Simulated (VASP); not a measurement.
# Si (P-1) in VASP: a series of runs

One crystal, Si, is run at these levels: LDA; tasks: optical spectrum, density of states, electric field gradients, core levels, phonon dispersion.

Program: VASP 6.6.1. These are calculated values, not measurements. Logs are shortened: lines on timing, memory, paths and dates and some standing lists are left out, and cuts for length are marked.

**1. The cell of the first run**

The typed cell holds 2 atoms: a = 2.466 Å, b = 2.621 Å, c = 4.539 Å, α = 90.00°, β = 90.00°, γ = 90.00°.

This isn't the form of Si at room conditions, which is diamond.

**2. Optical spectrum, LDA (all atoms moved at random, sigma 0.4 Å a component)**

Contents of INCAR:

```
ALGO = Normal ; CSHIFT = 0.1
EDIFF = 1E-7 ; ENCUT = 520
ISIF = 2 ; ISMEAR = 0
LASPH = T ; LCHARG = F
LOPTICS = T ; LREAL = F
LWAVE = F ; NBANDS = 36
NEDOS = 2000 ; NELM = 60
PREC = Accurate ; SIGMA = 0.02
```

Contents of KPOINTS:

```
k-points
0
Gamma
  11 10 6
```

Contents of POSCAR:

```
Si
1.0
    0.0000000000      0.0000000000      2.4663543900
    2.6205428100      0.0000000000      0.0000000000
    0.0000000000      4.5389133000      0.0000000000
Si
2
Direct
    0.8650043700      0.0204068500      0.9092805900
    0.1349956300      0.4795931500      0.5907194100
```

Potentials or basis: VASP PAW LDA potentials, release 64 (Si).

Launch:

```console
$ cat potpaw_LDA.64/Si/POTCAR > POTCAR
$ mpirun -np 1 vasp_std > vasp.out
```

OUTCAR:

```text
EDIFF = 1E-7
   ENCUT = 520
   ISIF = 2
   ISMEAR = 0
   LASPH = T
   LREAL = F
   NELM = 60
   PREC = Accurate

 ion  position               nearest neighbor table
   1  0.865  0.020  0.909-   2 2.00   2 2.13   2 2.60   2 2.71
   2  0.135  0.480  0.591-   1 2.00   1 2.13   1 2.60   1 2.71

  LATTYP: Found a simple orthorhombic cell.
 ALAT       =     2.4663543900
 B/A-ratio  =     1.0625167335
 C/A-ratio  =     1.8403329702

  Lattice vectors:

 A1 = (   0.0000000000,   0.0000000000,   2.4663543900)
 A2 = (   2.6205428100,   0.0000000000,   0.0000000000)
 A3 = (   0.0000000000,   4.5389133000,   0.0000000000)

Analysis of symmetry for initial positions (statically):
=====================================================================
 Subroutine PRICEL returns:
 Original cell was already a primitive cell.

 Routine SETGRP: Setting up the symmetry group for a
 simple orthorhombic supercell.

 Subroutine GETGRP returns: Found  2 space group operations
 (whereof  1 operations were pure point group operations)
 out of a pool of  8 trial point group operations.

The static configuration has the point symmetry C_1 .
 The point group associated with its full space group is S_2 .

Analysis of symmetry for dynamics (positions and initial velocities):
=====================================================================
 Subroutine PRICEL returns:
 Original cell was already a primitive cell.

 Routine SETGRP: Setting up the symmetry group for a
 simple orthorhombic supercell.

 Subroutine GETGRP returns: Found  2 space group operations
 (whereof  1 operations were pure point group operations)
 out of a pool of  8 trial point group operations.

The dynamic configuration has the point symmetry C_1 .
 The point group associated with its full space group is S_2 .

 Subroutine INISYM returns: Found  2 space group operations
 (whereof  1 operations are pure point group operations),
 and found     1 'primitive' translations

----------------------------------------------------------------------------------------

                                     Primitive cell

  volume of cell :      29.3358

  direct lattice vectors                    reciprocal lattice vectors
     0.000000000  0.000000000  2.466354390     0.000000000  0.000000000  0.405456736
     2.620542810  0.000000000  0.000000000     0.381600330  0.000000000  0.000000000
     0.000000000  4.538913300  0.000000000     0.000000000  0.220317053  0.000000000

  length of vectors
     2.466354390  2.620542810  4.538913300     0.405456736  0.381600330  0.220317053

  position of ions in fractional coordinates (direct lattice)
     0.865004370  0.020406850  0.909280590
     0.134995630  0.479593150  0.590719410

  ion indices of the primitive-cell ions
   primitive index   ion index
                 1           1
                 2           2

----------------------------------------------------------------------------------------

 KPOINTS: k-points

Automatic generation of k-mesh.
 Grid dimensions read from file:
 generate k-points for:   11   10    6

 Generating k-lattice:

  Cartesian coordinates                     Fractional coordinates (reciprocal lattice)
     0.000000000  0.000000000  0.036859703     0.090909091  0.000000000  0.000000000
     0.038160033  0.000000000  0.000000000     0.000000000  0.100000000  0.000000000
     0.000000000  0.036719509  0.000000000     0.000000000  0.000000000  0.166666667

  Length of vectors
     0.036859703  0.038160033  0.036719509

  Shift w.r.t. Gamma in fractional coordinates (k-lattice)
     0.000000000  0.000000000  0.000000000

 Subroutine IBZKPT returns following result:
 ===========================================

 Found    332 irreducible k-points:

 Following reciprocal coordinates:
            Coordinates               Weight
  0.000000  0.000000  0.000000      1.000000
  0.090909  0.000000  0.000000      2.000000
  0.181818  0.000000  0.000000      2.000000
  0.272727  0.000000  0.000000      2.000000
  0.363636  0.000000  0.000000      2.000000
  0.454545  0.000000  0.000000      2.000000
[... 16 lines left out ...]
  0.272727  0.200000  0.000000      2.000000
  0.272727 -0.200000  0.000000      2.000000
 [... further k-points ...]
   k-points           NKPTS =    332   k-points in BZ     NKDIM =    332   number of bands    NBANDS=     36
   number of dos      NEDOS =   2000   number of ions     NIONS =      2
   total plane-waves  NPLWV =  12960
   dimension x,y,z NGX =    18 NGY =   20 NGZ =   36
   dimension x,y,z NGXF=    36 NGYF=   40 NGZF=   72
   ions per type =               2
   NGX,Y,Z   is equivalent  to a cutoff of  12.13, 12.69, 13.19 a.u.
   NGXF,Y,Z  is equivalent  to a cutoff of  24.27, 25.38, 26.37 a.u.
 SYSTEM =  unknown system
   PREC   = accura    normal or accurate (medium, high low for compatibility)
   ISTART =      0    job   : 0-new  1-cont  2-samecut
   ICHARG =      2    charge: 1-file 2-atom 10-const
   ISPIN  =      1    spin polarized calculation?
   LNONCOLLINEAR =      F non collinear calculations
   LSORBIT =      F    spin-orbit coupling
   LASPH  =      T    aspherical Exc in radial PAW
   ENCUT  =  520.0 eV  38.22 Ry    6.18 a.u.   4.59  4.87  8.44*2*pi/ulx,y,z
   NELM   =     60;   NELMIN=  2; NELMDL= -5     # of ELM steps
   EDIFF  = 0.1E-06   stopping-criterion for ELM
   LREAL  =      F    real-space projection
   EDIFFG = 0.1E-05   stopping-criterion for IOM
   NSW    =      0    number of steps for IOM
   IBRION =     -1    ionic relax: 0-MD 1-quasi-New 2-CG
   NFREE  =      0    steps in history (QN), initial steepest desc. (CG)
   ISIF   =      2    stress and relaxation
   ISYM   =      2    0-nonsym 1-usesym 2-fastsym
   POTIM  = 0.5000    time-step for ionic-motion
   TEBEG  =    0.0;   TEEND  =   0.0 temperature during run
   PSTRESS=    0.0 pullay stress
   NELECT =       8.0000    total number of electrons
   NUPDOWN=      -1.0000    fix difference up-down
   EMIN   =  10.00;   EMAX   =-10.00  energy-range for DOS
   EFERMI =   0.00;   METHOD = LEGACY
   ISMEAR =     0;   SIGMA  =   0.02  broadening in eV -4-tet -1-fermi 0-gaus
   EFERMI_NEDOS =   21; number of points for ismear=-14 and -15
   IALGO  =     38    algorithm
   IMIX   =      4    mixing-type and parameters
     AMIX     =   0.40;   BMIX     =  1.00
     AMIX_MAG =   1.60;   BMIX_MAG =  1.00
  volume/ion in A,a.u.               =      14.67        98.98
  Fermi-wavevector in a.u.,A,eV,Ry     =   1.061627  2.006184 15.334472  1.127052
  Thomas-Fermi vector in A             =   2.197050
   LORBIT       =      0    0 simple, 1 ext, 2 COOP (PROOUT), +10 PAW based schemes
   GGA     = CA    functional components
   LHFCALC =     F    Hartree Fock is set to
   AEXX    =    0.0000 exact exchange contribution
   IVDW    =     0    specifies the selected vdW correction
   LEPSILON=     F    determine dielectric tensor
   LRPA    =     F    only Hartree local field effects (RPA)
 non-spin polarized calculation
 Gauss-broadening in eV      SIGMA  =   0.02
  energy-cutoff  :      520.00
  volume of cell :       29.34
 maximum number of plane-waves:       805
   NGX =  9   NGY =  9   NGZ = 17

 number of electron       7.9999999 magnetization

 Free energy of the ion-electron system (eV)
  ---------------------------------------------------
  ext. energy  EPLUGINS =         0.00000000
  ---------------------------------------------------
  free energy    TOTEN  =        -9.24121110 eV

  energy without entropy =       -9.24095606  energy(sigma->0) =       -9.24108358

 E-fermi :   9.4851     XC(G=0): -10.8939

 val. band max:        9.4767285471   @ k =   0.3636   0.1000   0.3333
 cond. band min:       9.4868045352   @ k =   0.1818  -0.2000   0.5000
 fundamental gap:      0.0100759882
 Fermi energy:         9.4851228421

 k-point     1 :       0.0000    0.0000    0.0000
  band No.  band energies     occupation
      1      -6.3014      2.00000
      2       2.0627      2.00000
      3       4.3813      2.00000
      4      12.0811      0.00000
      5      13.6797      0.00000
      6      15.2735      0.00000
[... 8 lines left out ...]
     15      27.7026      0.00000
     16      28.5551      0.00000
[... 419 lines left out ...]
 k-point    24 :       0.2727   -0.2000    0.0000
  band No.  band energies     occupation
      1      -3.7782      2.00000
      2       4.5232      2.00000
      3       6.0719      2.00000
      4       6.9832      2.00000
      5       8.2383      2.00000
      6      14.4663      0.00000
[... 8 lines left out ...]
     15      28.8591      0.00000
     16      30.1124      0.00000

 [... further k-points ...]

 [bands above 16 left out]

------------------------ aborting loop because EDIFF is reached ----------------------------------------

  FORCE on cell =-STRESS in cart. coord.  units (eV):
  Direction    XX          YY          ZZ          XY          YZ          ZX
  --------------------------------------------------------------------------------------
  -------------------------------------------------------------------------------------
  Total        7.4050297      9.0260194      4.2210189     -2.1385824     -3.2246175      0.7899376
  in kB      404.4257126    492.9560689    230.5309552   -116.7986805   -176.1124942     43.1424425
  external PRESSURE =     375.9709122 kB  Pullay stress =       0.0000000 kB

 VOLUME and BASIS-vectors are now :
 -----------------------------------------------------------------------------
  energy-cutoff  :      520.00
  volume of cell :       29.34
      direct lattice vectors                 reciprocal lattice vectors
     0.000000000  0.000000000  2.466354390     0.000000000  0.000000000  0.405456736
     2.620542810  0.000000000  0.000000000     0.381600330  0.000000000  0.000000000
     0.000000000  4.538913300  0.000000000     0.000000000  0.220317053  0.000000000

 POSITION                                       TOTAL-FORCE (eV/Angst)
 -----------------------------------------------------------------------------------
      0.05348      4.12715      2.13341        -1.467270      7.303334     -2.019516
      1.25679      2.68122      0.33295         1.467270     -7.303334      2.019516
 -----------------------------------------------------------------------------------
    total drift:                               -0.000000      0.000000      0.000000

  FREE ENERGIE OF THE ION-ELECTRON SYSTEM (eV)
  ---------------------------------------------------
  free  energy   TOTEN  =        -9.2412110977 eV

  energy  without entropy=       -9.2409560600  energy(sigma->0) =       -9.24108358

 electrical conductivity sigma (Mega S m-1) (frequency dependency in vasprun.xml)
  --------------------------------------------------------------------------------------
       0.613      -0.004      -0.046
      -0.004       0.218       0.089
      -0.046       0.089       0.377

  frequency dependent IMAGINARY DIELECTRIC FUNCTION (independent particle, no local field effects) density-density
     E(ev)      X         Y         Z        XY        YZ        ZX
  --------------------------------------------------------------------------------------------------------------
     0.00000     0.00000     0.00000     0.00000     0.00000     0.00000     0.00000
     0.79689    27.95083    23.87014    49.71881    -3.28730    25.94702    -8.44391
     1.59378    61.37778    17.55685    85.83349    -1.88289     9.75928   -17.69037
     2.39067    59.59288    42.15884    34.46034   -13.47718    -1.81722     3.13272
     3.18756    22.91704    10.31079    15.64940     1.89311    -0.87818     2.01230
     3.98446     8.60454     9.58474    10.68390    -0.44258    -2.44321     1.34306
[... 92 lines left out ...]
    78.09534     0.00011     0.00012     0.00010    -0.00000    -0.00001     0.00000
    78.89223     0.00011     0.00012     0.00010    -0.00000    -0.00001     0.00000

  frequency dependent      REAL DIELECTRIC FUNCTION (independent particle, no local field effects) density-density
     E(ev)        X           Y           Z          XY          YZ          ZX
  --------------------------------------------------------------------------------------------------------------
     0.00000   262.34079    28.69284    67.01933    -4.00201    13.11044   -14.77333
     0.79689    27.28738    12.53632    64.08442     9.95316    -3.78288    -9.70792
     1.59378    42.08722    23.29468    45.25249     4.31501    -2.13763    13.26553
     2.39067   -18.38947    -2.25453   -26.32170   -14.58644    -1.83588     3.42181
     3.18756   -16.64719    -3.34120   -16.19466    -4.36550    -3.24880     2.73962
     3.98446   -14.21231    -0.85589   -11.39652    -0.62848     0.23749     0.03885
[... 92 lines left out ...]
    78.09534     0.95910     0.95346     0.96063     0.00068     0.00214    -0.00084
    78.89223     0.95996     0.95443     0.96145     0.00067     0.00209    -0.00082

  frequency dependent IMAGINARY DIELECTRIC FUNCTION (independent particle, no local field effects) current-current
     E(ev)      X         Y         Z        XY        YZ        ZX
  --------------------------------------------------------------------------------------------------------------
     0.00000  1151.83115   138.26614   327.63545   -19.78790    64.69143   -69.11396
     0.79689    34.12043    26.33358    64.85145    -0.66132    24.53828   -10.76180
     1.59378    66.33000    20.29375    91.09937    -1.33276     9.47139   -15.93739
     2.39067    57.85734    41.79974    32.09190   -14.71812    -1.96236     3.42019
     3.18756    21.79091    10.02403    14.55380     1.61093    -1.08273     2.18322
     3.98446     7.83504     9.48395    10.05591    -0.47548    -2.42879     1.34461
[... 92 lines left out ...]
    78.09534     0.00000     0.00001     0.00000    -0.00000    -0.00000     0.00000
    78.89223     0.00000     0.00001     0.00000    -0.00000    -0.00000     0.00000

  frequency dependent      REAL DIELECTRIC FUNCTION (independent particle, no local field effects) current-current
     E(ev)        X           Y           Z          XY          YZ          ZX
  --------------------------------------------------------------------------------------------------------------
     0.00000    78.88531    27.40533    61.32786    -3.37308    11.32745    -8.64625
     0.79689    23.99877     6.71662    51.55071    10.53003   -10.12896    -7.70220
     1.59378    35.17820    21.08952    34.47158     4.52406    -3.33057    15.43348
     2.39067   -22.91526    -5.76220   -29.03540   -13.38289    -1.65678     3.12692
     3.18756   -17.81222    -3.95568   -17.09177    -4.48235    -3.17754     2.59472
     3.98446   -14.47099    -1.31976   -11.88490    -0.60729     0.36849    -0.03805
[... 92 lines left out ...]
    78.09534     0.95953     0.95350     0.96074     0.00068     0.00216    -0.00086
    78.89223     0.96037     0.95448     0.96155     0.00066     0.00211    -0.00084
```

Run time: 99 s. Hardware: 1 thread of Intel Xeon 6975P-C (Granite Rapids), shared host; peak memory 0.41 GiB.

Results:

```yaml
Free_energy: -9.2412 eV
Pressure: 37.6 GPa
Largest_force: 7.718 eV/Å
Band_gap_on_the_k_mesh: none (metal or under the smearing width)
```

Forces on the atoms (eV/Å):
```
Si  -1.467  7.303 -2.020
Si   1.467 -7.303  2.020
```

Dielectric function (mean over the directions given):
```
energy (eV)  real part  imaginary part
       0.32      26.53           41.28
       0.80      34.64           33.85
       1.27      31.57           27.08
       1.75      11.82           51.44
       2.31      -9.91           47.79
       2.79     -15.91           20.50
       3.27     -11.92           16.15
       3.83      -8.47           10.01
       4.30      -7.69            7.35
       4.78      -5.56            6.04
       5.34      -5.45            4.81
       5.82      -4.07            3.09
       6.30      -2.88            3.77
       6.85      -3.05            3.18
       7.33      -2.24            2.96
       7.81      -3.10            2.82
       8.29      -2.93            2.46
       8.85      -2.69            1.56
       9.32      -2.36            1.08
       9.80      -1.92            0.77
      10.36      -1.46            0.75
      10.84      -1.40            0.62
      11.32      -1.20            0.47
      11.87      -0.88            0.33
      12.35      -0.73            0.29
      12.83      -0.63            0.25
      13.39      -0.38            0.22
      13.87      -0.34            0.24
      14.34      -0.24            0.25
      14.82      -0.20            0.21
      15.38      -0.11            0.16
      15.86      -0.04            0.15
      16.34       0.03            0.14
      16.89       0.09            0.09
      17.37       0.17            0.09
      17.85       0.22            0.11
      18.41       0.25            0.10
      18.89       0.28            0.09
      19.36       0.32            0.07
      19.92       0.36            0.07
```

Caveat: the pressure on the cell as given is tens of GPa; spectra need much finer meshes, so this one isn't converged; independent-particle spectra lack excitons; the intraband (Drude) part of a metal's response may be missing; forces of over 1 eV/Å show positions far from the minimum, so gaps and moduli don't describe the material at rest.

**3. Density of states, LDA (all atoms moved at random, sigma 0.4 Å a component)**

POSCAR is that of step 2.

Contents of INCAR.step1:

```
PREC = Accurate
ENCUT = 520
EDIFF = 1E-6
ISMEAR = 0
SIGMA = 0.02
LREAL = F
LASPH = T
NELM = 100
ALGO = Normal
ISIF = 2
LWAVE = F
LCHARG = T
GGA = CA
```

Contents of KPOINTS.step1:

```
regular mesh
0
Gamma
  11 10 6
```

Contents of INCAR.step2:

```
PREC = Accurate
ENCUT = 520
EDIFF = 1E-6
ISMEAR = -5
SIGMA = 0.02
LREAL = F
LASPH = T
NELM = 100
ALGO = Normal
ISIF = 2
LWAVE = F
LCHARG = F
GGA = CA
LORBIT = 11
NEDOS = 1001
ICHARG = 11
```

Contents of KPOINTS.step2:

```
regular mesh
0
Gamma
  17 15 9
```

Potentials or basis: VASP PAW LDA potentials, release 64 (Si).

Launch:

```console
$ cat potpaw_LDA.64/Si/POTCAR > POTCAR
$ cp INCAR.step1 INCAR
$ cp KPOINTS.step1 KPOINTS
$ mpirun -np 1 vasp_std > vasp.out
$ cp INCAR.step2 INCAR
$ cp KPOINTS.step2 KPOINTS
$ mpirun -np 1 vasp_std > vasp.out
```

It took 62 s on 1 thread of Intel Xeon 6975P-C (Granite Rapids), shared host; peak memory 0.32 GiB.

Results (log left out):

```
Valence electrons inside the program's atomic spheres : Si 1.80
```

Levels at points of the mesh, in eV from the Fermi level:
```csv
k point,band 2,band 3,band 4,band 5,band 6,band 7
"(0.00, 0.00, 0.00)",-7.47,-5.15,2.55,4.15,5.74,7.31
```

States per cell in windows of 1 eV (zero at the Fermi level; states under -8 eV left out):
| from (eV) | total | Si1_p | Si2_p | Si1_s | Si2_s | Si1_d | Si2_d |
| --- | --- | --- | --- | --- | --- | --- | --- |
| -8.0 | 0.60 | 0.07 | 0.07 | 0.07 | 0.07 | 0.00 | 0.00 |
| -7.0 | 0.62 | 0.08 | 0.08 | 0.05 | 0.05 | 0.00 | 0.00 |
| -6.0 | 0.61 | 0.09 | 0.09 | 0.05 | 0.05 | 0.00 | 0.00 |
| -5.0 | 0.61 | 0.08 | 0.08 | 0.05 | 0.05 | 0.00 | 0.00 |
| -4.0 | 0.74 | 0.11 | 0.11 | 0.05 | 0.05 | 0.00 | 0.00 |
| -3.0 | 0.90 | 0.13 | 0.13 | 0.05 | 0.05 | 0.00 | 0.00 |
| -2.0 | 0.81 | 0.13 | 0.13 | 0.04 | 0.04 | 0.00 | 0.00 |
| -1.0 | 0.61 | 0.09 | 0.09 | 0.03 | 0.03 | 0.00 | 0.00 |
| 0.0 | 0.87 | 0.12 | 0.12 | 0.05 | 0.05 | 0.00 | 0.00 |
| 1.0 | 0.86 | 0.12 | 0.12 | 0.04 | 0.04 | 0.00 | 0.00 |
| 2.0 | 0.97 | 0.14 | 0.14 | 0.04 | 0.04 | 0.00 | 0.00 |
| 3.0 | 0.91 | 0.12 | 0.12 | 0.03 | 0.03 | 0.00 | 0.00 |
| 4.0 | 0.88 | 0.11 | 0.11 | 0.02 | 0.02 | 0.00 | 0.00 |
| 5.0 | 0.92 | 0.11 | 0.11 | 0.02 | 0.02 | 0.00 | 0.00 |
| 6.0 | 0.86 | 0.09 | 0.09 | 0.02 | 0.02 | 0.00 | 0.00 |
| 7.0 | 0.60 | 0.07 | 0.07 | 0.01 | 0.01 | 0.00 | 0.00 |

Caveat: tetrahedron occupations give inexact forces and stress in metals.

(Continued in part 2 of 2.)
